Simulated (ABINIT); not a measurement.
Runs of ABINIT 10.8.3 (patched build) on VS2. It takes space group P-3m1 (No. 164, trigonal). Conventional cell: a = 3.270 Å, b = 3.270 Å, c = 5.933 Å, α = 90.00°, β = 90.00°, γ = 120.00°. Around V (site symmetry -3m) lie 6 S at 2.36 Å. S (site symmetry 3m) has 3 V at 2.36 Å as nearest neighbours. The cell is a database's computed one.

```csv
level,potentials or basis,k mesh,mesh quality,gap on the mesh (eV),pressure (GPa),moment (μB),largest force (eV/Å)
LDA,JTH PAW LDA v2.0,5 × 5 × 3,coarse,none,-8.4,0.00,0.20
LDA,JTH PAW LDA v2.0,7 × 7 × 4,not flagged,none,-8.1,(b),0.20
PBEsol,JTH PAW PBE v2.0,4 × 4 × 2,coarse,none,-5.7,0.06,(a)
LDA,JTH PAW LDA v2.0,4 × 4 × 2,coarse,none,-8.6,0.00,0.16
```

Alike in all rows: task single point; spin collinear, ferromagnetic start; cell as given; cutoff (eV) 544; smearing fermi-dirac 0.05 eV.

Question: Estimate the missing entries.

Answer: (a) 0.05; (b) 0.51.

Caveats: some runs use coarse meshes; the PAW data sets were made with another functional, which shifts forces and pressure a little (some runs); this functional lacks dispersion, which binds the layers, so the pressure and a relaxed spacing across them are unreliable (some runs).

A gap of «none» marks a metal or a gap under the smearing width.

Runs at the PBE level aren't shown here.

Wall times with 3 atoms in the input: LDA single point (3 runs), 21 to 71 s each; PBEsol single point, 1.7 min. They ran on one thread of Arm Neoverse V1. Launch command: `abinit run.abi > log 2>&1`. This isn't a like-for-like benchmark. The hosts were shared, so the times are rough.
